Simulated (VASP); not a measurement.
# VASP 6.6.1 run: RbCl

INCAR

```
LASPH = .TRUE.
ENCUT = 520
NELM = 120
IBRION = -1
NSW = 0
PREC = Accurate
ISIF = 2
ISMEAR = -1
SIGMA = 0.02
LREAL = .FALSE.
NBANDS = 15
LWAVE = .FALSE.
EDIFF = 1E-7
GGA = PE
IVDW = 10
LCHARG = .FALSE.
```

KPOINTS

```
KPOINTS created by Atomic Simulation Environment
0
Gamma
6 6 6
0 0 0
```

POSCAR

```
Rb Cl
 1.0000000000000000
     0.0000000000000000    3.2168024021999999    3.3057264434999998
     3.2168024021999999    0.0000000000000000    3.3057264434999998
     3.2168024021999999    3.2168024021999999    0.0000000000000000
 Rb  Cl
   1   1
Cartesian
  0.0000000000000000  0.0000000000000000  0.0000000000000000
  3.2168024021999999  3.2168024021999999  3.3057264434999998
```

The recommended PBE PAW datasets give the neutral cell 16 valence electrons.

Command

```
mpirun -np 1 vasp_std
```

Predict the outcome of this run.

It converged. Results: gap between bands v and c on the k mesh 5.11 eV; least direct gap on the k mesh 5.11 eV; pressure 1.4 GPa. Band v is the last that the valence electrons fill when counted band by band, and c is the next.

OSZICAR

```
N       E                     dE             d eps       ncg     rms          rms(c)
DAV:   1     0.817076672356E+02    0.81708E+02   -0.69788E+03   900   0.938E+02
DAV:   2    -0.152046745171E+01   -0.83228E+02   -0.76399E+02  1286   0.169E+02
DAV:   3    -0.683717028081E+01   -0.53167E+01   -0.52959E+01  1166   0.442E+01
DAV:   4    -0.698827527570E+01   -0.15110E+00   -0.15107E+00  1378   0.707E+00
DAV:   5    -0.698908410747E+01   -0.80883E-03   -0.80881E-03  1201   0.541E-01    0.340E+00
DAV:   6    -0.664292925871E+01    0.34615E+00   -0.48225E-01  1117   0.349E+00    0.262E+00
DAV:   7    -0.662239838444E+01    0.20531E-01   -0.12038E-01  1222   0.188E+00    0.151E+00
DAV:   8    -0.663589768223E+01   -0.13499E-01   -0.15547E-02  1084   0.787E-01    0.155E-01
DAV:   9    -0.663695762808E+01   -0.10599E-02   -0.12819E-03  1187   0.197E-01    0.101E-01
DAV:  10    -0.663754568203E+01   -0.58805E-03   -0.53831E-04   956   0.143E-01    0.151E-02
DAV:  11    -0.663756033710E+01   -0.14655E-04   -0.20774E-05  1202   0.294E-02    0.754E-03
DAV:  12    -0.663756757901E+01   -0.72419E-05   -0.11639E-05   970   0.220E-02    0.224E-03
DAV:  13    -0.663756767770E+01   -0.98695E-07   -0.17436E-07  1203   0.278E-03
   1 F= -.70676320E+01 E0= -.70676320E+01  d E =-.164879E-10
```

On sound settings PBE gives a gap of 5.11 eV on its mesh and a pressure of 1.7 GPa for the intended cell.

The VASP run behind this (2 atoms in its input) took 38 s on one MPI rank of Intel Xeon Platinum 8488C. The host was shared with other jobs, which can slow a run.
